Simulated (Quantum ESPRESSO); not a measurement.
# TiP (P6_3/mmc) in Quantum ESPRESSO: reference runs

How does TiP come out in PBE? The cell is run as given and disturbed.

Program: Quantum ESPRESSO 7.5. These are calculated values, not measurements. Logs are shortened: lines on timing, memory, paths and dates and some standing lists are left out, and cuts for length are marked.

## (1) Starting point

It takes space group P6_3/mmc (No. 194, hexagonal). Conventional cell: a = 4.234 Å, b = 4.234 Å, c = 4.871 Å, α = 90.00°, β = 90.00°, γ = 120.00°. Around Ti (site symmetry -6m2) lie 5 P at 2.44 Å. Around P (site symmetry -6m2) lie 5 Ti at 2.44 Å.

The cell comes from a database or a generator and needn't be the stable form of this composition.

## (2) Single point, PBE

pw.in

```
&CONTROL
  calculation = 'scf'
  prefix = 'pwscf'
  outdir = './tmp'
  pseudo_dir = './pseudo'
  tprnfor = .true.
  tstress = .true.
  disk_io = 'low'
/
&SYSTEM
  ibrav = 0
  celldm(1) = 8
  nat = 4
  ntyp = 2
  ecutwfc = 55
  ecutrho = 440
  nbnd = 25
  occupations = 'smearing'
  smearing = 'fd'
  degauss = 0.00367493
/
&ELECTRONS
  conv_thr = 8d-10
  electron_maxstep = 120
  mixing_beta = 0.5
/
ATOMIC_SPECIES
Ti    47.8670 ti_pbe_v1.4.uspp.F.UPF
P     30.9738 P.pbe-n-rrkjus_psl.1.0.0.UPF
CELL_PARAMETERS alat
  1.0001163311802   0.0000000000000   0.0000000000000
 -0.5000581655783   0.8661261495329   0.0000000000000
  0.0000000000000   0.0000000000000   1.1505890417333
ATOMIC_POSITIONS crystal
Ti     0.3333333333    0.6666666667    0.2500000000
Ti     0.6666666667    0.3333333333    0.7500000000
P      0.6666666667    0.3333333333    0.2500000000
P      0.3333333333    0.6666666667    0.7500000000
K_POINTS automatic
7 7 6 0 0 0
```

pp_density.in

```
&INPUTPP
  prefix = 'pwscf'
  outdir = './tmp'
  filplot = 'density.dat'
  plot_num = 0
/
&PLOT
  nfile = 1
  filepp(1) = 'density.dat'
  iflag = 3
  output_format = 6
  fileout = 'density.cube'
/
```

pp_potential.in

```
&INPUTPP
  prefix = 'pwscf'
  outdir = './tmp'
  filplot = 'potential.dat'
  plot_num = 11
/
&PLOT
  nfile = 1
  filepp(1) = 'potential.dat'
  iflag = 3
  output_format = 6
  fileout = 'potential.cube'
/
```

Potentials or basis: SSSP 1.3 efficiency PBE.

The run is started by

```sh
$ OMP_NUM_THREADS=1 pw.x -in pw.in > pw.out
$ OMP_NUM_THREADS=1 pp.x -in pp_density.in > pp_density.out
$ OMP_NUM_THREADS=1 pp.x -in pp_potential.in > pp_potential.out
```

pw.out:

```text
This program is part of the open-source Quantum ESPRESSO suite
     for quantum simulation of materials; please cite
         "P. Giannozzi et al., J. Phys.:Condens. Matter 21 395502 (2009);
         "P. Giannozzi et al., J. Phys.:Condens. Matter 29 465901 (2017);
         "P. Giannozzi et al., J. Chem. Phys. 152 154105 (2020);
     in publications or presentations arising from this work. More details at

     Message from routine setup:
     using ibrav=0 with symmetry is DISCOURAGED, use correct ibrav instead

     G-vector sticks info
     --------------------
     sticks:   dense  smooth     PW     G-vecs:    dense   smooth      PW
     Sum        1945     955    283                79561    28069    4457

     Using Slab Decomposition

     bravais-lattice index     =            0
     lattice parameter (alat)  =       8.0000  a.u.
     unit-cell volume          =     510.2956 (a.u.)^3
     number of atoms/cell      =            4
     number of atomic types    =            2
     number of electrons       =        34.00
     number of Kohn-Sham states=           25
     kinetic-energy cutoff     =      55.0000  Ry
     charge density cutoff     =     440.0000  Ry
     scf convergence threshold =      8.0E-10
     mixing beta               =       0.5000
     number of iterations used =            8  plain     mixing
     Exchange-correlation= PBE
                           (   1   4   3   4   0   0   0)

     celldm(1)=   8.000000  celldm(2)=   0.000000  celldm(3)=   0.000000
     celldm(4)=   0.000000  celldm(5)=   0.000000  celldm(6)=   0.000000

     crystal axes: (cart. coord. in units of alat)
               a(1) = (   1.000116   0.000000   0.000000 )
               a(2) = (  -0.500058   0.866126   0.000000 )
               a(3) = (   0.000000   0.000000   1.150589 )

     reciprocal axes: (cart. coord. in units 2 pi/alat)
               b(1) = (  0.999884  0.577283 -0.000000 )
               b(2) = (  0.000000  1.154566  0.000000 )
               b(3) = (  0.000000 -0.000000  0.869120 )

     PseudoPot. # 1 for Ti read from file:
     ti_pbe_v1.4.uspp.F.UPF
     Pseudo is Ultrasoft + core correction, Zval = 12.0
     Generated by new atomic code, or converted to UPF format
     Using radial grid of  851 points,  6 beta functions with:
                l(1) =   0
                l(2) =   0
                l(3) =   1
                l(4) =   1
                l(5) =   2
                l(6) =   2
     Q(r) pseudized with  6 coefficients,  rinner =    1.000   1.000   1.000
                                                       1.000   1.000

     PseudoPot. # 2 for P  read from file:
     P.pbe-n-rrkjus_psl.1.0.0.UPF
     Pseudo is Ultrasoft + core correction, Zval =  5.0
     Generated using "atomic" code by A. Dal Corso  v.5.1
     Using radial grid of 1147 points,  6 beta functions with:
                l(1) =   0
                l(2) =   0
                l(3) =   1
                l(4) =   1
                l(5) =   2
                l(6) =   2
     Q(r) pseudized with 0 coefficients

     atomic species   valence    mass     pseudopotential
     Ti               12.00    47.86700     Ti( 1.00)
     P                 5.00    30.97380     P ( 1.00)

     24 Sym. Ops., with inversion, found (12 have fractional translation)

   Cartesian axes

     site n.     atom                  positions (alat units)
         1        Ti     tau(   1) = (  -0.0000000   0.5774174   0.2876473  )
         2        Ti     tau(   2) = (   0.5000582   0.2887087   0.8629418  )
         3        P      tau(   3) = (   0.5000582   0.2887087   0.2876473  )
         4        P      tau(   4) = (  -0.0000000   0.5774174   0.8629418  )

     number of k points=    32  Fermi-Dirac smearing, width (Ry)=  0.0037
                       cart. coord. in units 2pi/alat
        k(    1) = (   0.0000000   0.0000000   0.0000000), wk =   0.0068027
        k(    2) = (   0.0000000   0.0000000   0.1448533), wk =   0.0136054
        k(    3) = (   0.0000000   0.0000000   0.2897067), wk =   0.0136054
        k(    4) = (   0.0000000   0.0000000  -0.4345600), wk =   0.0068027
        k(    5) = (   0.0000000   0.1649380   0.0000000), wk =   0.0408163
        k(    6) = (   0.0000000   0.1649380   0.1448533), wk =   0.0816327
[... 24 lines left out ...]
        k(   31) = (   0.2856811   0.4948141   0.2897067), wk =   0.0816327
        k(   32) = (   0.2856811   0.4948141  -0.4345600), wk =   0.0408163

     Dense  grid:    79561 G-vectors     FFT dimensions: (  54,  54,  64)

     Smooth grid:    28069 G-vectors     FFT dimensions: (  40,  40,  48)

     Check: negative core charge=   -0.000003

     Initial potential from superposition of free atoms

     starting charge      31.9996, renormalised to      34.0000

     negative rho (up, down):  2.267E-03 0.000E+00
     Starting wfcs are   28 randomized atomic wfcs

     Self-consistent Calculation

     iteration #  1     ecut=    55.00 Ry     beta= 0.50
     Davidson diagonalization with overlap
     ethr =  1.00E-02,  avg # of iterations =  4.3

     negative rho (up, down):  2.886E-03 0.000E+00

     total energy              =    -266.51186372 Ry
     estimated scf accuracy    <       0.86347174 Ry

     iteration #  2     ecut=    55.00 Ry     beta= 0.50
     Davidson diagonalization with overlap
     ethr =  2.54E-03,  avg # of iterations =  3.9

     negative rho (up, down):  1.173E-03 0.000E+00

     total energy              =    -266.64913832 Ry
     estimated scf accuracy    <       1.14831981 Ry

     iteration #  3     ecut=    55.00 Ry     beta= 0.50
     Davidson diagonalization with overlap
     ethr =  2.54E-03,  avg # of iterations =  2.7

     negative rho (up, down):  9.642E-04 0.000E+00

     total energy              =    -266.85891962 Ry
     estimated scf accuracy    <       0.01290629 Ry

     iteration #  4     ecut=    55.00 Ry     beta= 0.50
     Davidson diagonalization with overlap
     ethr =  3.80E-05,  avg # of iterations =  6.0

     negative rho (up, down):  9.696E-04 0.000E+00

     total energy              =    -266.86538389 Ry
     estimated scf accuracy    <       0.00218741 Ry

     iteration #  5     ecut=    55.00 Ry     beta= 0.50
     Davidson diagonalization with overlap
     ethr =  6.43E-06,  avg # of iterations =  3.0

     negative rho (up, down):  9.612E-04 0.000E+00

     total energy              =    -266.86534373 Ry
     estimated scf accuracy    <       0.00042061 Ry
[... 10 lines left out ...]
     iteration #  7     ecut=    55.00 Ry     beta= 0.50
     Davidson diagonalization with overlap
     ethr =  5.09E-07,  avg # of iterations =  2.4

     negative rho (up, down):  9.579E-04 0.000E+00

     total energy              =    -266.86549468 Ry
     estimated scf accuracy    <       0.00000313 Ry

     iteration #  8     ecut=    55.00 Ry     beta= 0.50
     Davidson diagonalization with overlap
     ethr =  9.21E-09,  avg # of iterations =  4.0

     negative rho (up, down):  9.579E-04 0.000E+00

     total energy              =    -266.86549598 Ry
     estimated scf accuracy    <       0.00000002 Ry

     iteration #  9     ecut=    55.00 Ry     beta= 0.50
     Davidson diagonalization with overlap
     ethr =  4.75E-11,  avg # of iterations =  5.0

     negative rho (up, down):  9.580E-04 0.000E+00

     total energy              =    -266.86549599 Ry
     estimated scf accuracy    <       0.00000002 Ry

     iteration # 10     ecut=    55.00 Ry     beta= 0.50
     Davidson diagonalization with overlap
     ethr =  4.75E-11,  avg # of iterations =  2.1

     negative rho (up, down):  9.580E-04 0.000E+00

     End of self-consistent calculation

          k = 0.0000 0.0000 0.0000 (  3537 PWs)   bands (ev):

   -47.5135 -47.4972 -23.8339 -23.8339 -23.8160 -23.7902 -23.7902 -23.7095
    -2.2845  -0.1739   5.6128   6.2749   6.2749   6.9007   6.9007   9.1833
     9.1833   9.7009  10.3354  11.0674  11.0674  12.4902  13.0286  13.0286
    13.9492

          k = 0.0000 0.0000 0.1449 (  3538 PWs)   bands (ev):

   -47.5124 -47.4983 -23.8309 -23.8309 -23.8100 -23.7931 -23.7931 -23.7178
    -2.1250  -0.2501   5.4527   6.2522   6.2522   6.7430   6.7430   8.5209
     9.4957   9.4957  11.0311  11.1507  11.1507  13.0557  13.0557  13.0959
    14.0458

          k = 0.0000 0.0000 0.2897 (  3484 PWs)   bands (ev):

   -47.5094 -47.5012 -23.8229 -23.8229 -23.8011 -23.8011 -23.7928 -23.7396
    -1.6847  -0.5479   5.3974   6.2281   6.2281   6.4701   6.4701   7.0522
    10.1772  10.1772  11.1928  11.1928  11.6816  13.0789  13.2426  13.2426
    14.1902

          k = 0.0000 0.0000-0.4346 (  3502 PWs)   bands (ev):

   -47.5053 -47.5053 -23.8120 -23.8120 -23.8120 -23.8120 -23.7673 -23.7673
    -1.0878  -1.0878   5.9297   5.9297   6.2850   6.2850   6.2850   6.2850
    10.8480  10.8480  10.8480  10.8480  12.3703  12.3703  13.7147  13.7147
    13.7147

          k = 0.0000 0.1649 0.0000 (  3539 PWs)   bands (ev):

   -47.5127 -47.4978 -23.8358 -23.8354 -23.8111 -23.7944 -23.7895 -23.7140
    -2.1406  -0.1807   5.6951   6.1085   6.2763   6.7402   7.1439   8.6606
     9.0679   9.8878  10.7167  11.1670  11.2000  12.1434  12.4807  12.5050
    13.6252

          k = 0.0000 0.1649 0.1449 (  3534 PWs)   bands (ev):

   -47.5117 -47.4988 -23.8363 -23.8327 -23.8022 -23.7985 -23.7926 -23.7201
    -1.9837  -0.2357   5.3796   6.2130   6.2652   6.5859   6.9410   8.1906
     9.4105   9.6822  11.2180  11.2201  11.3293  12.2262  12.5356  13.0238
    13.7019

          k = 0.0000 0.1649 0.2897 (  3526 PWs)   bands (ev):

   -47.5089 -47.5015 -23.8329 -23.8242 -23.8096 -23.8011 -23.7823 -23.7366
    -1.5528  -0.4830   5.1516   6.0695   6.2710   6.3991   6.6048   7.1338
    10.1124  10.1730  11.1775  11.2146  11.9152  12.3608  12.7948  13.4479
    13.6615
[... 143 lines left out ...]
   -47.5046 -47.5046 -23.8541 -23.8541 -23.8173 -23.8173 -23.7375 -23.7375
    -0.4111  -0.4111   4.4811   4.4811   6.4186   6.4186   7.1120   7.1120
     9.7284   9.7284  10.7457  10.7457  11.5868  11.5868  11.8866  11.8866
    14.4393

          k = 0.2857 0.4948 0.0000 (  3516 PWs)   bands (ev):

   -47.5062 -47.5032 -23.8506 -23.8301 -23.8194 -23.7883 -23.7714 -23.7518
    -1.0438  -0.6219   5.4264   6.3592   6.5589   6.8037   7.0233   8.2194
     8.7203   9.0364  10.4637  10.6876  10.7935  11.5295  11.6853  11.7315
    12.2431

          k = 0.2857 0.4948 0.1449 (  3513 PWs)   bands (ev):

   -47.5060 -47.5034 -23.8466 -23.8389 -23.8286 -23.7924 -23.7616 -23.7454
    -0.9242  -0.5394   5.4469   5.5847   6.0840   6.9895   7.3497   7.4998
     9.0960   9.4787  10.4013  10.7018  10.9137  11.5141  11.5904  11.6840
    12.9701

          k = 0.2857 0.4948 0.2897 (  3516 PWs)   bands (ev):

   -47.5054 -47.5039 -23.8511 -23.8452 -23.8345 -23.8038 -23.7458 -23.7369
    -0.6342  -0.3831   4.7950   5.0076   5.8291   6.7426   7.1499   7.3350
     9.2753   9.8473  10.6235  10.9413  11.2507  11.5490  11.6268  11.7365
    14.1494

          k = 0.2857 0.4948-0.4346 (  3520 PWs)   bands (ev):

   -47.5046 -47.5046 -23.8539 -23.8539 -23.8193 -23.8193 -23.7363 -23.7363
    -0.3839  -0.3839   4.5541   4.5541   6.1780   6.1780   7.2213   7.2213
     9.5656   9.5656  10.9843  10.9843  11.5629  11.5629  11.7151  11.7151
    14.7598

     the Fermi energy is     9.7381 ev

!    total energy              =    -266.86549599 Ry
     estimated scf accuracy    <          3.3E-10 Ry
     smearing contrib. (-TS)   =      -0.00215457 Ry
     internal energy E=F+TS    =    -266.86334143 Ry

     The total energy is F=E-TS. E is the sum of the following terms:
     one-electron contribution =    -120.14816882 Ry
     hartree contribution      =      70.20093718 Ry
     xc contribution           =     -45.00363900 Ry
     ewald contribution        =    -171.91247080 Ry

     convergence has been achieved in  10 iterations

     negative rho (up, down):  9.580E-04 0.000E+00

     Forces acting on atoms (cartesian axes, Ry/au):

     atom    1 type  1   force =     0.00000000    0.00000000   -0.00000000
     atom    2 type  1   force =    -0.00000000   -0.00000000    0.00000000
     atom    3 type  2   force =    -0.00000000    0.00000000    0.00000000
     atom    4 type  2   force =     0.00000000    0.00000000   -0.00000000

     Total force =     0.000000     Total SCF correction =     0.000000

     Computing stress (Cartesian axis) and pressure

     negative rho (up, down):  9.580E-04 0.000E+00
          total   stress  (Ry/bohr**3)                   (kbar)     P=        0.66
   0.00000864  -0.00000000   0.00000000            1.27       -0.00        0.00
  -0.00000000   0.00000864   0.00000000           -0.00        1.27        0.00
   0.00000000  -0.00000000  -0.00000372            0.00       -0.00       -0.55

=------------------------------------------------------------------------------=
   JOB DONE.
=------------------------------------------------------------------------------=
```

Run time: 62 s. Hardware: 1 thread of Arm Neoverse V2, shared host; peak memory 0.35 GiB.

What came out:

| Quantity | Value |
| --- | --- |
| Free energy | -3630.8900 eV |
| Pressure | 0.1 GPa |
| Band gap on the k mesh | none (metal or under the smearing width) |

Stress tensor (GPa, compression positive):
```
 0.13  0.00  0.00
 0.00  0.13  0.00
 0.00  0.00 -0.05
```

## (3) Single point, PBE (atoms moved at random, drawn with an rms of 0.05 Å)

pw.in

```
&CONTROL
  calculation = 'scf'
  prefix = 'pwscf'
  outdir = './tmp'
  pseudo_dir = './pseudo'
  tprnfor = .true.
  tstress = .true.
  disk_io = 'nowf'
/
&SYSTEM
  ibrav = 0
  nat = 4
  ntyp = 2
  ecutwfc = 55
  ecutrho = 440
  nbnd = 25
  occupations = 'smearing'
  smearing = 'fd'
  degauss = 0.00367493
/
&ELECTRONS
  conv_thr = 8d-10
  electron_maxstep = 120
  mixing_beta = 0.5
/
ATOMIC_SPECIES
Ti    47.8670 ti_pbe_v1.4.uspp.F.UPF
P     30.9738 P.pbe-n-rrkjus_psl.1.0.0.UPF
CELL_PARAMETERS angstrom
   4.2339101657    0.0000000000    0.0000000000
  -2.1169550828    3.6666737608    0.0000000000
   0.0000000000    0.0000000000    4.8709240000
ATOMIC_POSITIONS crystal
Ti     0.3361270000    0.6698800000    0.2348440000
Ti     0.6645430000    0.3324100000    0.7472790000
P      0.6726920000    0.3438490000    0.2530630000
P      0.3237520000    0.6662610000    0.7524110000
K_POINTS automatic
7 7 6 0 0 0
```

Potentials or basis: SSSP 1.3 efficiency PBE.

The run is started by

```sh
$ OMP_NUM_THREADS=1 pw.x -in pw.in > pw.out
```

Wall time 4.1 min (1 thread of Arm Neoverse V2, shared host); peak memory 0.5 GiB.

Results (log left out):

| Property | Result |
| --- | --- |
| Free energy | -3630.8263 eV |
| Pressure | 0.4 GPa |
| Largest force | 1.088 eV/Å |
| Band gap on the k mesh | none (metal or under the smearing width) |

Forces on the atoms (eV/Å):
```
Ti  -0.086  0.156  1.073
Ti  -0.215  0.077  0.495
P   -0.036 -0.280 -0.544
P    0.337  0.048 -1.025
```

Stress tensor (GPa, compression positive):
```
 0.84  0.77  0.07
 0.77 -0.45 -0.09
 0.07 -0.09  0.88
```

Levels at points of the mesh, in eV from the Fermi level:
```tsv
k point	band 14	band 15	band 16	band 17	band 18	band 19	band 20	band 21
(0.00, 0.00, 0.00)	-2.89	-2.79	-0.56	-0.55	-0.15	0.72	1.32	1.35
(0.00, 0.00, -0.50)	-3.46	-3.45	-3.43	1.06	1.08	1.14	1.15	2.49
```
